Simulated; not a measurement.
**From PBE to G0W0: In2O3 (R-3c)**

Wanted: the gap of In2O3 (R-3c) with a many-body correction, and the time that it takes.

Method: PBE, then G0W0 on it, plane waves, PAW.

**The experiments to reproduce.**

- Gap 3.08 eV: optical gap from linear extrapolation of the absorption edge; UV-visible absorption, Tauc-type extrapolation; powder (hydrothermally grown microspheres, annealed at 400 C) (“Fabrication and performance enhancement of an In2O3/BiVO4 heterojunction for N-butanol gas sensing applications”, 2024, pmc:11650617).

## 1. The structure

Symmetry: R-3c, No. 167, trigonal system. The conventional cell has a = 5.487 Å, b = 5.487 Å, c = 14.510 Å, α = 90.00°, β = 90.00°, γ = 120.00°. Nearest to In lie 6 O at 2.12 to 2.26 Å. O has 4 In at 2.12 to 2.26 Å nearest. Farther neighbours and most contacts between anions are not listed.

The cell and positions come from the Crystallography Open Database and are kept as given unless a step says otherwise. This is not the form that In2O3 usually takes at ambient conditions. The default PAW set here is soft_2. Its files were made with PBE.

## 2. Bands along the symmetry lines

Levels along a band path and on the mesh show where this functional puts the band edges.

This step: DFT, PBE, plane waves, PAW.

Contents of input.yaml:

```yaml
crystal:
  lattice:
    - [2.7435, 1.5839604635, 4.8366666667]
    - [-2.7435, 1.5839604635, 4.8366666667]
    - [0.0, -3.167920927, 4.8366666667]
  atoms:
    - { symbol: In, position: [0.35731, 0.35731, 0.35731] }
    - { symbol: In, position: [0.14269, 0.14269, 0.14269] }
    - { symbol: In, position: [0.64269, 0.64269, 0.64269] }
    - { symbol: In, position: [0.85731, 0.85731, 0.85731] }
    - { symbol: O, position: [0.548, 0.952, 0.25] }
    - { symbol: O, position: [0.25, 0.548, 0.952] }
    - { symbol: O, position: [0.952, 0.25, 0.548] }
    - { symbol: O, position: [0.452, 0.048, 0.75] }
    - { symbol: O, position: [0.75, 0.452, 0.048] }
    - { symbol: O, position: [0.048, 0.75, 0.452] }
kpoints:
  mp_grid: { grid: [6, 6, 6] }
  band_path:
    path:
      - [[0.0, 0.0, 0.0], [0.5, 0.5, 0.5], [0.7618334884137, 0.2381665115863, 0.5]]
      - [[0.5000000000022, -0.2381665115892, 0.238166511587], [0.5000000000006, -2.001341993931e-12, 1.429628359453e-12], [0.0, 0.0, 0.0], [0.3690832557957, -0.3690832557957, 0.0]]
      - [[0.630916744208, -1.470000903168e-12, 0.3690832557935], [0.500000000002, -5.716709031365e-13, 0.4999999999986], [0.0, 0.0, 0.0]]
    npoints: 10
hamiltonian:
  xc: pbe
scf:
  occupations: { method: fermi_dirac, width: 0.02 }
  n_extra_bands: 7
output:
  forces: true
  stress: true
  eigenvalues: true
  write_density: true
  write_potential: true
  elf: true
  volumetric_format: npy
```

Started as:

```console
$ dft run input.yaml --threads 3 --pin off --max-ram 64512MiB --backend cuda --events-out ev --progress --plain --runs-dir out --devices 1 --max-vram 24GiB  # rebuilt from the run's record
```

Numbers of over 12 decimals in the logs are rounded to 6 here.

Log:

```text
scf.n_extra_bands = 7 over 44 filled bands (N_el = 88.0): the run solves 51 bands
GPUs: using 1 of 1 available (devices: 1).
Engine: dft, x86_64-unknown-linux-gnu
Pseudopotentials: kind: paw
Pseudopotential: In, paw, valence charge 13, recommended cutoff 420 eV (normal), In.paw
Pseudopotential: O, paw, valence charge 6, recommended cutoff 420 eV (normal), O.paw
Functional definition: PBE
  parameter kappa = 0.804
  parameter beta = 0.066725
  exchange = pbe_x(kappa = kappa, mu = beta*pi^2/3)
  correlation = pbe_c(beta = beta)
device memory: the entry about to start is reckoned to put 2.9 GiB on a device that reports 74.9 GiB free (of which the cap on the GPU budget leaves the run 24.0 GiB)
GPU FFT provider: cuFFT
GPU libraries: cuBLAS 13.8.1, cuFFT 12.4.0, cuSOLVER 12.3.2
Crystal: 10 atoms, lattice volume = 126.109 Å³
Basis set: ecut = 420 eV, 2453 PW (Γ), exchange–correlation on 80×80×80 points (8 copies of the dense FFT grid, shifted against one another)
Bands: 51, of which v1, the nominal top of the filled ones, is band 44 counted from 1 (43 counted from 0)
Symmetry: 12 space group operations
Space group: R-3c (ITA 167), of the structure as read, at distance tolerance 5.0e-5 Å
k-points: 32 of 216
Non-local potential: In, projectors of the file, l = 0: 2, l = 1: 2, l = 2: 2, l = 3: 2
Non-local potential: O, projectors of the file, l = 0: 2, l = 1: 2, l = 2: 1
PAW form: soft (Blöchl's): semilocal exchange-correlation on the pseudo side does not see the compensation charge
PAW one-centre angular grid: In, 590 points (default); XC on 64 Gauss nodes
PAW one-centre angular grid: O, 110 points (default); XC on 64 Gauss nodes
Initial density: superposition of atomic densities (neutral atoms: chi_scale 0, normalization atom), corrected by the library's trained network
Initial wavefunctions: pseudopotential atomic-orbital guess
GPU buffer pool allocated for 64000 grid points (all kernels)
GPU transforms: local potential and band sums: pruned to the plane-wave sphere, on 40×40×40
Functional: x = pbe(κ = 0.804, μ = 0.219515), c = pbe(β = 0.066725)
SCF iter   1: F=—  HF=-25796.295090 eV  |F-HF|=—  |Δ(HF+E_count)|=         —  Δρ=9.63e-4  dr2=4.11e-4  ethr=1.77e-3  ⟨swp⟩=7.2  Hψ=6106  notcnv=0
preconditioner: auto → Resta (q_TF=auto, 2.569 Å⁻¹)  ε∞=5.1  [insulator: Δε(μ)=1.298 eV  Ē_g=15.383 eV  σ=0.020 eV  W_gap=1.00  n_scr=32 (ndim 8)  ℏωp=31.0 eV  f_vac=0.019  D(μ)=0.00/eV (n_scr^D=0)  ε∞_Penn≈5.1]
SCF iter   2: F=—  HF=-25796.295493 eV  |F-HF|=—  |Δ(HF+E_count)|=   4.03e-4  Δρ=5.17e-4  dr2=8.45e-5  ethr=4.67e-7  ⟨swp⟩=3.2  Hψ=4058  notcnv=0  defer=21
SCF iter   3: F=—  HF=-25796.296083 eV  |F-HF|=—  |Δ(HF+E_count)|=   5.90e-4  Δρ=2.00e-4  dr2=2.30e-5  ethr=9.60e-8  ⟨swp⟩=2.0  Hψ=2312  notcnv=0  defer=21
SCF iter   4: F=—  HF=-25796.296134 eV  |F-HF|=—  |Δ(HF+E_count)|=   5.06e-5  Δρ=3.31e-5  dr2=1.63e-6  ethr=2.61e-8  ⟨swp⟩=2.8  Hψ=2944  notcnv=0  defer=21
SCF iter   5: F=—  HF=-25796.296135 eV  |F-HF|=—  |Δ(HF+E_count)|=   1.18e-6  Δρ=1.06e-5  dr2=1.60e-7  ethr=1.85e-9  ⟨swp⟩=3.0  Hψ=3342  notcnv=0  defer=21
SCF iter   6: F=-25796.296135 eV  HF=-25796.296135 eV  |F-HF|=1.22e-8  |Δ(HF+E_count)|=   1.66e-7  Δρ=3.51e-6  dr2=1.56e-8  ethr=1.14e-10  ⟨swp⟩=13.8  Hψ=12770  notcnv=0
SCF 1 converged in 6 iterations: F = -25796.296135 eV  dr2 = 1.56e-8
  greatest PAW one-centre occupation: 0.990 electrons in one spin orbital (limit 2), on the In atom at site 2 (counted from 0), in its partial waves of l = 2
device memory: the entry about to start is reckoned to put 6.6 GiB on a device that reports 75.3 GiB free (of which the cap on the GPU budget leaves the run 24.0 GiB)
NSCF: frozen V_eff on 73 k-points, pencils in batches of 32, up to order 228
SCF converged after 6 iterations
Free energy (F): -25796.296135 eV
Harris-Foulkes:  -25796.296135 eV  (|F-HF|=1.22e-8)
Internal energy: -25796.296135 eV  (E = F + TS)
E sigma→0 (E₀):  -25796.296135 eV
Fermi energy:    9.674976 eV
--- Per-component energies (eV) ---
  E_band       = 41.042559
  E_kinetic    = 2036.798241
  E_local      = -5861.423583  (includes V_loc(G=0)·N_el)
  E_nonlocal   = 1775.039507
  E_hartree    = 2256.543339
  E_xc         = -1298.895958
  E_vxc        = -957.462248  (∫ρ·V_xc dr)
  E_paw        = -17593.262868  (= ΣΔE_a)
  E_vpaw       = -1465.012646  (= ΣTr[D̂ρ^β])
  E_aug_tail   = 0.014555  (compensation charges beyond the density's cutoff)
  E_ewald      = -7111.109369
  E_smearing   = -0.000000  (= −TS)
  E_closure    = -0.000000  (closes the sum)
  Σ components = -25796.296135   (vs F -25796.296135, Δ=0.00e0)
--- Forces (eV/Å), atoms counted from 1 ---
  atom   1  In     0.00000000    -0.00000000     0.02002555
  atom   2  In     0.00000000     0.00000000    -0.02002555
  atom   3  In    -0.00000000    -0.00000000    -0.02002555
  atom   4  In    -0.00000000    -0.00000000     0.02002555
  atom   5  O     -0.12589969    -0.00000000    -0.00000000
  atom   6  O      0.06294985    -0.10903233    -0.00000000
  atom   7  O      0.06294985     0.10903233    -0.00000000
  atom   8  O      0.12589969     0.00000000     0.00000000
  atom   9  O     -0.06294985     0.10903233     0.00000000
  atom  10  O     -0.06294985    -0.10903233     0.00000000
  max |Σ_I F_I| component: 4.16e-17 eV/Å
--- Stress (GPa, compression-positive) ---
        8.914221       0.000000       0.000000
        0.000000       8.914221      -0.000000
        0.000000      -0.000000       7.511306
  P = ⅓ Tr σ = 8.4466 GPa (84.466 kbar)
--- Band table (eV; the first three rows and the last of 32) ---
  k-point 0: bands = [... 40 lower, 8.7273, 8.7273, 8.9534, 8.9534, 10.2974, 14.6120, 15.3063, 16.3629, ... 3 higher]
  k-point 1: bands = [... 40 lower, 8.7291, 8.7931, 8.7987, 8.9403, 11.1737, 14.9208, 15.1624, 16.0799, ... 3 higher]
  k-point 2: bands = [... 40 lower, 8.3905, 8.4628, 8.8575, 8.9948, 12.6006, 14.9280, 15.0632, 15.3644, ... 3 higher]
  k-point 31: bands = [... 40 lower, 8.8052, 8.8052, 8.8052, 8.8052, 13.4379, 13.4379, 16.2229, 16.2229, ... 3 higher]
```

Elapsed: 6.2 s, on 1 × NVIDIA H100 80GB HBM3 (shared by 3 runs) with 3 threads of AMD EPYC 7R13 (Zen 3), shared host; peak memory 1.1 GiB.

Reading the cycles: dr2 is the Hartree energy of the density residual (eV), the measure of convergence; HF is the Harris–Foulkes estimate of the energy, which meets the free energy F at convergence.

This step gave:

| Quantity | Value |
| --- | --- |
| pressure | 8.447 GPa |
| filled bands | 44 |
| gap | 1.301 eV |
| valence top at | k = (0.300, 0.000, 0.000) |
| conduction bottom at | Γ |
| least direct gap | 1.344 eV |

Over mesh and path the gap is 1.301 eV, from k = (0.300, 0.000, 0.000) to k = Γ. The least direct gap found is 1.344 eV, at k = Γ. On the 6×6×6 mesh alone the same run gives 1.303 eV, so that mesh misses an edge of PBE: 1.303 − 1.301 = +0.002 eV. The pressure in this cell is 8 GPa; the cell is kept.

The electronic bands at the labelled points (eV, zero at the top of the highest nominally filled band):

```
     point  band 41  band 42  band 43  band 44  band 45  band 46  band 47  band 48
         Γ    -0.27    -0.27    -0.04    -0.04     1.30     5.62     6.31     7.37
   halfway    -0.24    -0.24    -0.07    -0.07     2.68     5.44     6.54     7.43
         T    -0.19    -0.19    -0.19    -0.19     4.44     4.44     7.23     7.23
   halfway    -0.54    -0.54    -0.21    -0.21     4.97     4.97     6.85     6.85
        H2    -0.35    -0.35    -0.15    -0.15     5.62     5.62     5.95     5.95
jump to H0    -0.35    -0.35    -0.15    -0.15     5.62     5.62     5.95     5.95
   halfway    -0.37    -0.37    -0.11    -0.11     5.15     5.15     5.98     5.98
         L    -0.75    -0.75    -0.06    -0.06     5.00     5.00     5.94     5.94
   halfway    -0.41    -0.39    -0.17    -0.01     2.88     6.04     6.13     6.76
         Γ    -0.27    -0.27    -0.04    -0.04     1.30     5.62     6.31     7.37
   halfway    -0.48    -0.14    -0.14     0.00     3.34     5.85     6.20     6.62
        S0    -0.45    -0.26    -0.21    -0.07     5.33     5.57     5.78     6.27
jump to S2    -0.45    -0.26    -0.21    -0.07     5.33     5.57     5.78     6.27
   halfway    -0.53    -0.30    -0.13    -0.05     5.26     5.56     6.35     6.43
         F    -0.55    -0.34    -0.08    -0.04     5.23     5.56     6.51     6.63
   halfway    -0.44    -0.30    -0.25    -0.06     3.19     6.11     6.15     6.97
         Γ    -0.27    -0.27    -0.04    -0.04     1.30     5.62     6.31     7.37
```

ELF in the ac plane of the conventional cell at fractional y = 0.333, with atoms of In and O within 0.2 Å of it. It is the smooth field of the valence electrons, not physical close to the nuclei.

Ten even steps from '_' (0.01) to '@' (0.79), each cell a mean:
```
%%##==..____..::..______::--**
%%@@@@==______..::::..::::##@@
%%@@##--________........--%%@@
**==::......____________..--++
__..::++####**--..____________
__..**@@%%%%@@**::::::....____
__..**@@@@@@%%--::......::..__
..__..==**++--....____..::....
##++::________..::::..::::**%%
%%@@++..________......::##@@##
@@%%==..________......::**@@%%
++--........__..::......::==**
____--**%%##==::..______::..__
__::##@@%%%%@@==::::..::::..__
__..++@@@@@@@@**........______
......--++++==::____________..
##**--..________________::++##
##@@%%--________..::::..--%%@@
%%@@%%--______..::......::**@@
**++--........::..____..::::==
____..--**%%##==::....::..____
____--%%@@##%%@@==......______
____::##@@%%@@%%--......______
......::==**++::::....::......
```
Columns run along a (5.5 Å), rows up along c (14.5 Å), edges of the conventional cell, whose origin can differ from the input's. Atoms in or near the plane, at fractional coordinates: In at (0.67, 0.69), In at (0.67, 0.48), In at (0.67, 0.98), In at (0.67, 0.19), O at (0.96, 0.58), O at (0.00, 0.25), O at (0.04, 0.92), O at (0.37, 0.08), O at (0.33, 0.42), O at (0.30, 0.75).

Valence density in the ac plane of the conventional cell at fractional y = 0.333, with atoms of In and O within 0.2 Å of it. It is the smooth field of the valence electrons, not physical close to the nuclei.

Ten even steps from '_' (0 e/Å³) to '@' (10 e/Å³), each cell a mean:
```
________________::%%@@==..____
==--______________::::..____--
--::________________________::
______________________________
______________________________
______..====..________________
______..----..__..==++::______
________________::##@@==______
__________________..::..______
--..______________________::++
::________________________::--
________________..----..______
________________::%%@@==..____
______..====..____::::..______
______..----..________________
______________________________
______________________________
==--________________________--
--::____________..==++::____::
________________::##@@==______
__________________..::..______
________::++==..______________
________..----..______________
________________..----..______
```
Columns run along a (5.5 Å), rows up along c (14.5 Å), edges of the conventional cell, whose origin can differ from the input's. Atoms in or near the plane, at fractional coordinates: In at (0.67, 0.69), In at (0.67, 0.48), In at (0.67, 0.98), In at (0.67, 0.19), O at (0.96, 0.58), O at (0.00, 0.25), O at (0.04, 0.92), O at (0.37, 0.08), O at (0.33, 0.42), O at (0.30, 0.75).

[end of part 1 of 3]

[Paths, hosts, dates, memory and timing lines, banners, echoed tables and standing remarks are left out of the program output.]

[Logs are printed without paths, hosts, clocks, repeated set-up lines and the standing remarks that a program may print on its own settings, such as how far it seeks lower states.]

[Runs of the session that timed out or met a known fault of the program may be left out.]

[Cells called generated may have been cut or substituted from an entry of the Crystallography Open Database or the Materials Project.]

[Hosts, paths, dates, database ids (printed as entryN), source tags and the programs' standing remarks are cut or masked in the printed files.]

[Where an RPA ε∞ is given, it is that of the G0W0 mesh and is not shown converged in it. Names of k-points follow the symmetry that the program found, which can be lower than the space group named. Band edges on a path are those of the sampled points; other points can move an edge, and change direct to indirect where valleys lie close.]

[Hybrid gaps are those of their k-mesh and are not shown converged in it.]
